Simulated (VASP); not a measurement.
# MgSi (P4/mmm) in VASP: a series of runs

One crystal, MgSi, is run at these levels: HSE(alpha, omega), PBE; tasks: single point.

All numbers are computed with VASP 6.6.1; they aren't measurements. Logs are shortened: lines on timing, memory, paths and dates and some standing lists are left out, and cuts for length are marked.

**1. The structure**

The structure is tetragonal, space group P4/mmm (No. 123). The conventional cell has a = 2.908 Å, b = 2.908 Å, c = 4.103 Å, α = 90.00°, β = 90.00°, γ = 90.00°. Around Si (site symmetry 4/mmm) lie 8 Mg at 2.90 Å and 4 Si at 2.91 Å. Around Mg (site symmetry 4/mmm) lie 8 Si at 2.90 Å and 4 Mg at 2.91 Å.

The cell comes from a database or a generator and needn't be the stable form of this composition.

**2. Single point, HSE(alpha, omega)**

File POSCAR:

```
MgSi
1.0
    2.9083940000      0.0000000000      0.0000000000
    0.0000000000      2.9083940000      0.0000000000
    0.0000000000      0.0000000000      4.1034270000
Si Mg
1 1
Direct
    0.5000000000      0.5000000000      0.5000000000
    0.0000000000      0.0000000000      0.0000000000
```

File INCAR.step1:

```
SYSTEM = MgSi
PREC = Accurate
ENCUT = 520
EDIFF = 1E-5
ISMEAR = 1
SIGMA = 0.01
LREAL = Auto
LASPH = .TRUE.
NELM = 60
ALGO = Normal
ISIF = 2
LWAVE = .TRUE.
LCHARG = .FALSE.
NBANDS = 10
GGA = PE
```

File INCAR.step2:

```
SYSTEM = MgSi
PREC = Accurate
ENCUT = 520
EDIFF = 1E-7
ISMEAR = 1
SIGMA = 0.01
LREAL = Auto
LASPH = .TRUE.
NELM = 60
ALGO = Normal
ISIF = 2
LWAVE = .FALSE.
LCHARG = .FALSE.
GGA = PE
LHFCALC = .TRUE.
HFSCREEN = 0.2
AEXX = 0.05
PRECFOCK = Fast
NBANDS = 10
ISTART = 1
```

File KPOINTS:

```
regular mesh
0
G
  5 5 4
  0 0 0
```

Potentials or basis: VASP PAW PBE potentials, release 64 (Si, Mg).

Started as:

```console
cat potpaw_PBE.64/Si/POTCAR potpaw_PBE.64/Mg/POTCAR > POTCAR
cp INCAR.step1 INCAR
mpirun -np 1 vasp_std > vasp.out
cp INCAR.step2 INCAR
mpirun -np 1 vasp_std > vasp.out
```

OUTCAR:

```text
SYSTEM = MgSi
   PREC = Accurate
   ENCUT = 520
   EDIFF = 1E-7
   ISMEAR = 1
   LREAL = Auto
   LASPH = .TRUE.
   NELM = 60
   ISIF = 2
   GGA = PE
   LHFCALC = .TRUE.
   HFSCREEN = 0.2
   AEXX = 0.05
   PRECFOCK = Fast
   ISTART = 1

 ion  position               nearest neighbor table
   1  0.500  0.500  0.500-   2 2.90   2 2.90   2 2.90   2 2.90   2 2.90   2 2.90   2 2.90   2 2.90

   2  0.000  0.000  0.000-   1 2.90   1 2.90   1 2.90   1 2.90   1 2.90   1 2.90   1 2.90   1 2.90

  LATTYP: Found a simple tetragonal cell.
 ALAT       =     2.9083940000
 C/A-ratio  =     1.4108910278

  Lattice vectors:

 A1 = (   2.9083940000,   0.0000000000,   0.0000000000)
 A2 = (   0.0000000000,   2.9083940000,   0.0000000000)
 A3 = (   0.0000000000,   0.0000000000,   4.1034270000)

Analysis of symmetry for initial positions (statically):
=====================================================================
 Subroutine PRICEL returns:
 Original cell was already a primitive cell.

 Routine SETGRP: Setting up the symmetry group for a
 simple tetragonal supercell.

 Subroutine GETGRP returns: Found 16 space group operations
 (whereof 16 operations were pure point group operations)
 out of a pool of 16 trial point group operations.

The static configuration has the point symmetry D_4h.

Analysis of symmetry for dynamics (positions and initial velocities):
=====================================================================
 Subroutine PRICEL returns:
 Original cell was already a primitive cell.

 Routine SETGRP: Setting up the symmetry group for a
 simple tetragonal supercell.

 Subroutine GETGRP returns: Found 16 space group operations
 (whereof 16 operations were pure point group operations)
 out of a pool of 16 trial point group operations.

The dynamic configuration has the point symmetry D_4h.

 Subroutine INISYM returns: Found 16 space group operations
 (whereof 16 operations are pure point group operations),
 and found     1 'primitive' translations

----------------------------------------------------------------------------------------

                                     Primitive cell

  volume of cell :      34.7099

  direct lattice vectors                    reciprocal lattice vectors
     2.908394000  0.000000000  0.000000000     0.343832369  0.000000000  0.000000000
     0.000000000  2.908394000  0.000000000     0.000000000  0.343832369  0.000000000
     0.000000000  0.000000000  4.103427000     0.000000000  0.000000000  0.243698743

  length of vectors
     2.908394000  2.908394000  4.103427000     0.343832369  0.343832369  0.243698743

  position of ions in fractional coordinates (direct lattice)
     0.500000000  0.500000000  0.500000000
     0.000000000  0.000000000  0.000000000

  ion indices of the primitive-cell ions
   primitive index   ion index
                 1           1
                 2           2

----------------------------------------------------------------------------------------

 KPOINTS: regular mesh

Automatic generation of k-mesh.
 Grid dimensions read from file:
 generate k-points for:    5    5    4

 Generating k-lattice:

  Cartesian coordinates                     Fractional coordinates (reciprocal lattice)
     0.068766474  0.000000000  0.000000000     0.200000000  0.000000000  0.000000000
     0.000000000  0.068766474  0.000000000     0.000000000  0.200000000  0.000000000
     0.000000000  0.000000000  0.060924686     0.000000000  0.000000000  0.250000000

  Length of vectors
     0.068766474  0.068766474  0.060924686

  Shift w.r.t. Gamma in fractional coordinates (k-lattice)
     0.000000000  0.000000000  0.000000000

 Subroutine IBZKPT returns following result:
 ===========================================

 Found     18 irreducible k-points:

 Following reciprocal coordinates:
            Coordinates               Weight
  0.000000  0.000000  0.000000      1.000000
  0.200000  0.000000  0.000000      4.000000
  0.400000  0.000000  0.000000      4.000000
  0.200000  0.200000  0.000000      4.000000
  0.400000  0.200000  0.000000      8.000000
  0.400000  0.400000  0.000000      4.000000
[... 10 lines left out ...]
  0.400000  0.200000  0.500000      8.000000
  0.400000  0.400000  0.500000      4.000000
   k-points           NKPTS =     18   k-points in BZ     NKDIM =    100   number of bands    NBANDS=     10
   number of dos      NEDOS =    301   number of ions     NIONS =      2
   total plane-waves  NPLWV =  18432
   dimension x,y,z NGX =    24 NGY =   24 NGZ =   32
   dimension x,y,z NGXF=    48 NGYF=   48 NGZF=   64
   ions per type =               1   1
   NGX,Y,Z   is equivalent  to a cutoff of  13.72, 13.72, 12.96 a.u.
   NGXF,Y,Z  is equivalent  to a cutoff of  27.44, 27.44, 25.93 a.u.
 SYSTEM =  MgSi
   PREC   = accura    normal or accurate (medium, high low for compatibility)
   ISTART =      1    job   : 0-new  1-cont  2-samecut
   ICHARG =      0    charge: 1-file 2-atom 10-const
   ISPIN  =      1    spin polarized calculation?
   LNONCOLLINEAR =      F non collinear calculations
   LSORBIT =      F    spin-orbit coupling
   LASPH  =      T    aspherical Exc in radial PAW
   ENCUT  =  520.0 eV  38.22 Ry    6.18 a.u.   5.41  5.41  7.63*2*pi/ulx,y,z
   NELM   =     60;   NELMIN=  2; NELMDL=  0     # of ELM steps
   EDIFF  = 0.1E-06   stopping-criterion for ELM
   LREAL  =      T    real-space projection
   EDIFFG = 0.1E-05   stopping-criterion for IOM
   NSW    =      0    number of steps for IOM
   IBRION =     -1    ionic relax: 0-MD 1-quasi-New 2-CG
   NFREE  =      0    steps in history (QN), initial steepest desc. (CG)
   ISIF   =      2    stress and relaxation
   ISYM   =      3    0-nonsym 1-usesym 2-fastsym
   POTIM  = 0.5000    time-step for ionic-motion
   TEBEG  =    0.0;   TEEND  =   0.0 temperature during run
   PSTRESS=    0.0 pullay stress
   NELECT =       6.0000    total number of electrons
   NUPDOWN=      -1.0000    fix difference up-down
   EMIN   =  10.00;   EMAX   =-10.00  energy-range for DOS
   EFERMI =   0.00;   METHOD = LEGACY
   ISMEAR =     1;   SIGMA  =   0.01  broadening in eV -4-tet -1-fermi 0-gaus
   EFERMI_NEDOS =   21; number of points for ismear=-14 and -15
   IALGO  =     38    algorithm
   IMIX   =      1    mixing-type and parameters
     AMIX     =   0.40;   BMIX     =  1.00
     AMIX_MAG =   1.60;   BMIX_MAG =  1.00
  volume/ion in A,a.u.               =      17.35       117.12
  Fermi-wavevector in a.u.,A,eV,Ry     =   0.911957  1.723348 11.315488  0.831665
  Thomas-Fermi vector in A             =   2.036296
   LORBIT       =      0    0 simple, 1 ext, 2 COOP (PROOUT), +10 PAW based schemes
   GGA     = PE    functional components
   LHFCALC =     T    Hartree Fock is set to
   PRECFOCK=fast      Normal, Fast or Accurate (Low or Medium for compatibility)
   ENCUT4O =  -1.0   cutoff for four orbital integrals eV
   NKREDX  =     1    reduce k-point grid by
   NKREDY  =     1    reduce k-point grid by
   NKREDZ  =     1    reduce k-point grid by
   AEXX    =    0.0500 exact exchange contribution
   HFSCREEN=    0.2000 screening length (either q_TF or 0.3 A-1)
   HFSCREENC=   0.2000 screening length for correlation (either q_TF or 0.3 A-1)
   ENCUTFOCK=  -1.0 apply spherical cutoff to Coloumb kernel
   IVDW    =     0    specifies the selected vdW correction
   LEPSILON=     F    determine dielectric tensor
   LRPA    =     F    only Hartree local field effects (RPA)
 non-spin polarized calculation
 Methfessel and Paxton  Order N= 1 SIGMA  =   0.01
  energy-cutoff  :      520.00
  volume of cell :       34.71
 maximum number of plane-waves:       952
 NGX is ok and might be reduce to    24
  NGX = 12; NGY = 12; NGZ = 18

 number of electron       6.0000000 magnetization

 Free energy of the ion-electron system (eV)
  ---------------------------------------------------
  ext. energy  EPLUGINS =         0.00000000
  ---------------------------------------------------
  free energy    TOTEN  =        -6.73669248 eV

  energy without entropy =       -6.73660883  energy(sigma->0) =       -6.73666460

 E-fermi :   6.0924     XC(G=0):  -9.5581

 val. band max:        6.0873245891   @ k =   0.2000   0.0000   0.2500
 cond. band min:       6.2511739915   @ k =   0.2000   0.2000   0.2500
 fundamental gap:      0.1638494024
 Fermi energy:         6.0924134341

 k-point     1 :       0.0000    0.0000    0.0000
  band No.  band energies     occupation
      1      -5.4365      2.00000
      2       3.2053      2.00000
      3       5.1740      2.00000
      4      10.6024      0.00000
      5      10.6024      0.00000
      6      11.6601      0.00000
      7      14.6475      0.00000
      8      18.8281      0.00000
      9      18.8281      0.00000
     10      19.2599      0.00000

 k-point     2 :       0.2000    0.0000    0.0000
  band No.  band energies     occupation
      1      -4.7503      2.00000
      2       3.8112      2.00000
      3       5.6733      2.00000
      4       5.9509      2.00000
      5      11.1382      0.00000
      6      13.6697      0.00000
      7      14.1651      0.00000
      8      15.5335      0.00000
      9      19.2452      0.00000
     10      19.4701      0.00000

 k-point     3 :       0.4000    0.0000    0.0000
  band No.  band energies     occupation
      1      -2.8145      2.00000
      2       1.2290      2.00000
      3       5.4370      2.00000
      4       7.8637      0.00000
      5       9.9905      0.00000
      6      11.5365      0.00000
      7      12.4619      0.00000
      8      15.6743      0.00000
      9      17.5433      0.00000
     10      19.3387      0.00000

 k-point     4 :       0.2000    0.2000    0.0000
  band No.  band energies     occupation
      1      -4.0671      2.00000
      2       4.4214      2.00000
      3       5.9103      2.00000
      4       6.4851      0.00000
      5       7.0607      0.00000
      6      14.6609      0.00000
      7      14.8973      0.00000
      8      15.0694      0.00000
      9      16.5323      0.00000
     10      18.0278      0.00000

 k-point     5 :       0.4000    0.2000    0.0000
  band No.  band energies     occupation
      1      -2.1380      2.00000
      2       1.8700      2.00000
      3       6.0617      2.00012
      4       8.0674      0.00000
      5       8.6099      0.00000
      6      10.5866      0.00000
      7      12.0627      0.00000
      8      12.6051      0.00000
      9      16.4160      0.00000
     10      18.2199      0.00000

 k-point     6 :       0.4000    0.4000    0.0000
  band No.  band energies     occupation
      1      -0.2108      2.00000
      2       3.2843      2.00000
      3       3.9868      2.00000
      4       7.7492      0.00000
      5       8.3372      0.00000
      6      10.4099      0.00000
      7      12.1644      0.00000
      8      12.2162      0.00000
      9      12.8612      0.00000
     10      14.7763      0.00000
[... 105 lines left out ...]
 k-point    15 :       0.4000    0.0000    0.5000
  band No.  band energies     occupation
      1      -1.8761      2.00000
      2       1.4732      2.00000
      3       2.1683      2.00000
      4       5.6758      2.00000
      5      13.0201      0.00000
      6      15.8568      0.00000
      7      16.2958      0.00000
      8      17.5810      0.00000
      9      17.6226      0.00000
     10      18.0648      0.00000

 k-point    16 :       0.2000    0.2000    0.5000
  band No.  band energies     occupation
      1      -3.0810      2.00000
      2       0.2268      2.00000
      3       6.7254      0.00000
      4       7.7808      0.00000
      5      10.2942      0.00000
      6      11.3450      0.00000
      7      15.2139      0.00000
      8      16.1186      0.00000
      9      17.5111      0.00000
     10      19.6580      0.00000

 k-point    17 :       0.4000    0.2000    0.5000
  band No.  band energies     occupation
      1      -1.2041      2.00000
      2       2.1336      2.00000
      3       2.7786      2.00000
      4       6.3248      0.00000
      5       8.9464      0.00000
      6      12.4004      0.00000
      7      13.3256      0.00000
      8      16.2971      0.00000
      9      17.9480      0.00000
     10      18.0466      0.00000

 k-point    18 :       0.4000    0.4000    0.5000
  band No.  band energies     occupation
      1       0.7141      2.00000
      2       3.9809      2.00000
      3       4.0676      2.00000
      4       4.9171      2.00000
      5       7.7507      0.00000
      6       8.2839      0.00000
      7       9.1723      0.00000
      8      13.0299      0.00000
      9      18.7476      0.00000
     10      19.8771      0.00000

------------------------ aborting loop because EDIFF is reached ----------------------------------------

  FORCE on cell =-STRESS in cart. coord.  units (eV):
  Direction    XX          YY          ZZ          XY          YZ          ZX
  --------------------------------------------------------------------------------------
  -------------------------------------------------------------------------------------
  Total       -0.3505151     -0.3505151      0.8055281      0.0000000     -0.0000000      0.0000000
  in kB      -16.1794617    -16.1794617     37.1824587      0.0000000     -0.0000000      0.0000000
  external PRESSURE =       1.6078451 kB  Pullay stress =       0.0000000 kB

 VOLUME and BASIS-vectors are now :
 -----------------------------------------------------------------------------
  energy-cutoff  :      520.00
  volume of cell :       34.71
      direct lattice vectors                 reciprocal lattice vectors
     2.908394000  0.000000000  0.000000000     0.343832369  0.000000000  0.000000000
     0.000000000  2.908394000  0.000000000     0.000000000  0.343832369  0.000000000
     0.000000000  0.000000000  4.103427000     0.000000000  0.000000000  0.243698743

 POSITION                                       TOTAL-FORCE (eV/Angst)
 -----------------------------------------------------------------------------------
      1.45420      1.45420      2.05171         0.000000      0.000000      0.000000
      0.00000      0.00000      0.00000         0.000000      0.000000      0.000000
 -----------------------------------------------------------------------------------
    total drift:                               -0.000261     -0.000220      0.000026

  FREE ENERGIE OF THE ION-ELECTRON SYSTEM (eV)
  ---------------------------------------------------
  free  energy   TOTEN  =        -6.7366924818 eV

  energy  without entropy=       -6.7366088295  energy(sigma->0) =       -6.73666460
```

It took 2.6 min on 1 thread of AMD EPYC 7R43 (Zen 3), shared host; peak memory 0.21 GiB.

Results:

```
Free energy            : -6.7367 eV
Pressure               : 0.2 GPa
Band gap on the k mesh : none (metal or under the smearing width)
```

Caveat: the k mesh is coarse (spacing up to 0.43 Å⁻¹), so the values aren't converged, least of all with exact exchange; the PAW data sets were made with another functional, which shifts forces and pressure a little.

**3. Single point, PBE**

File INCAR:

```
SYSTEM = MgSi
PREC = Accurate
ENCUT = 450
EDIFF = 1E-6
ISMEAR = 0
SIGMA = 0.02
LREAL = .False.
LASPH = .True.
NELM = 60
ALGO = Fast
ISIF = 2
LWAVE = .False.
LCHARG = .False.
GGA = PE
```

File KPOINTS:

```
regular mesh
0
Gamma
  5 5 4
  0 0 0
```

POSCAR is that of step 2.

Potentials or basis: VASP PAW PBE potentials, release 64 (Si_GW, Mg_GW).

Started as:

```console
cat potpaw_PBE.64/Si_GW/POTCAR potpaw_PBE.64/Mg_GW/POTCAR > POTCAR
mpirun -np 1 vasp_std > vasp.out
```

Run time: 2.7 s. Hardware: 1 thread of Intel Xeon 6975P-C (Granite Rapids), shared host; peak memory 0.13 GiB.

The run converged. Its results:

| Quantity | Value |
| --- | --- |
| Free energy | -6.5866 eV |
| Pressure | 0.4 GPa |
| Band gap on the k mesh | none (metal or under the smearing width) |

Stress tensor (GPa, compression positive):
```
-0.97  0.00  0.00
 0.00 -0.97  0.00
 0.00  0.00  3.10
```

Levels at points of the mesh, in eV from the Fermi level:
| k point | band 1 | band 2 | band 3 | band 4 | band 5 | band 6 | band 7 |
| --- | --- | --- | --- | --- | --- | --- | --- |
| (0.00, 0.00, 0.00) | -11.23 | -2.79 | -0.93 | 4.37 | 4.37 | 5.45 | 8.37 |
| (0.00, 0.00, 0.50) | -10.23 | -7.06 | 4.85 | 4.85 | 6.77 | 7.64 | 8.49 |

Caveat: the k mesh is coarse (spacing up to 0.43 Å⁻¹), so the values aren't converged.
